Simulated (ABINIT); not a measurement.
## TaC in ABINIT: the effect of functional

The system is TaC.

```
Ta C
1.0
     0.00000    2.22300    2.22300
     2.22300    0.00000    2.22300
     2.22300    2.22300    0.00000
Ta C
1 1
Cartesian
  0.0000 0.0000 0.0000
  2.2230 2.2230 2.2230
```

Alike in all runs:

| Quantity | Value |
| --- | --- |
| Program | ABINIT 10.8.3 (patched build) |
| Task | single point |
| Potentials or basis | JTH PAW PBE v2.0 |
| Cutoff | 626 eV |
| k mesh | 10 × 10 × 10 |
| Occupations | fermi-dirac, width 0.05 eV |
| Spin | no spin polarisation |

```tsv
functional	pressure (GPa)
PBE	6.4
LDA	-7.4
PBEsol	-1.5
RPBE	10.6
BLYP	16.8
AM05	-3.3
revPBE	?
PW91	6.5
WC	-0.2
```

Task: What does the run with functional revPBE give?

Result: Pressure 9.5 GPa.

Caveats: the PAW data sets were made with another functional, which shifts forces and pressure a little (some runs).

Time and hardware: 9 timed runs behind this (inputs of 2 atoms) took 22 to 29 s of wall time each (median 24 s), on one thread of Arm Neoverse V1. The hosts were shared with other jobs.
